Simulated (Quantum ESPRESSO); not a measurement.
MoS2, 3 atoms in the cell. Symmetry: R3m, No. 160, trigonal system. Conventional cell: a = 3.160 Å, b = 3.160 Å, c = 18.450 Å, α = 90.00°, β = 90.00°, γ = 120.00°. Around Mo (site symmetry 3m) lie 6 S at 2.39 Å. Around S (site symmetry 3m) lie 3 Mo at 2.39 Å. Around S (site symmetry 3m) lie 3 Mo at 2.39 Å. Measurements of this composition are mostly on another form, of space group No. 194.

```yaml
Program: Quantum ESPRESSO 7.5
Task: single point
Functional: HSE06
Potentials_or_basis: SG15 PBE 1.2
Cutoff: 952 eV
Density_cutoff: 3810 eV
k_mesh: 4 × 4 × 4
Occupations: fixed
Spin: no spin polarisation
q_mesh_for_exact_exchange: 4 × 4 × 4
Cutoff_for_exact_exchange: 1904.8 eV
Mixing_beta: 0.5
Most_SCF_iterations: 120
SCF_threshold: 1e-07 Ry
```

Potentials or basis: SG15 PBE 1.2.

Command:

```sh
$ OMP_NUM_THREADS=1 mpirun -n 2 pw.x -nk 2 -in pw.in > pw.out
```

Hardware: 2 MPI ranks on Arm Neoverse V1, on a shared host.

**Question.** Estimate the wall time of this run.

**Answer.** It took 33 min on 2 MPI ranks on Arm Neoverse V1, with other jobs on the host, peak memory 3.3 GiB a rank. Counts: scf iterations 17, k pools 2, bands 17, k points 13, g dense 28327.
